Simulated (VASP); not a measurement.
**ZnCu2 under changes of volume**

One of the cells (12.371 Å³/atom); the others are scaled copies at fixed shape and fractional positions:

```xyz
3
Lattice="2.6009 0.0000 0.0000 -1.3005 2.2525 0.0000 0.0000 0.0000 6.3351" Properties=species:S:1:pos:R:3 pbc="T T T"
Zn    0.0000    0.0000    0.0000
Cu    1.3005    0.7508    2.1404
Cu    0.0000    1.5017    4.1947
```

The cell comes from a database or a generator and needn't be the stable form of this composition.

* Program: VASP 6.6.1
* Functional: PBE
* Potentials or basis: VASP PAW PBE potentials, release 64 (Zn, Cu)
* Cutoff: 520 eV
* k mesh: 12 × 12 × 4
* Occupations: fermi-dirac, width 0.05 eV
* Spin: no spin polarisation

```csv
volume (Å³/atom),energy over the lowest point (meV/atom),pressure (GPa),largest force (eV/Å)
11.401,68.80,17.9,0.093
11.644,44.73,13.8,0.071
11.886,?,?,?
12.371,4.98,4.1,0.015
12.614,0.66,1.6,0.001
12.857,0.00,-0.7,0.016
```

Problem. What does the run at 11.886 Å³/atom give?

Solution. Energy over the lowest point 26.47 meV/atom; pressure 10.2 GPa; largest force 0.050 eV/Å.

Worked out: A Birch-Murnaghan fit of order 3 (a polynomial in V^(-2/3)) to the other rows has its minimum at 12.78 Å³/atom with B0 = V·E''(V) = 119 GPa and B' = 4.9 at fixed shape and positions, which overstates the stiffness. It gives 26.53 meV/atom at 11.886 Å³/atom, against the run's 26.47, and -dE/dV = 10.3 GPa, against 10.2.

Energies are extrapolated to zero smearing.

Time and hardware: 6 timed runs behind this (PBE equation of state; inputs of 3 atoms) took 66 to 69 s of wall time each (median 68 s), on one MPI rank of AMD EPYC 7R43 (Zen 3). Launch command: `mpirun -np 1 vasp_std > vasp.out`. The hosts were shared, so the times are rough.
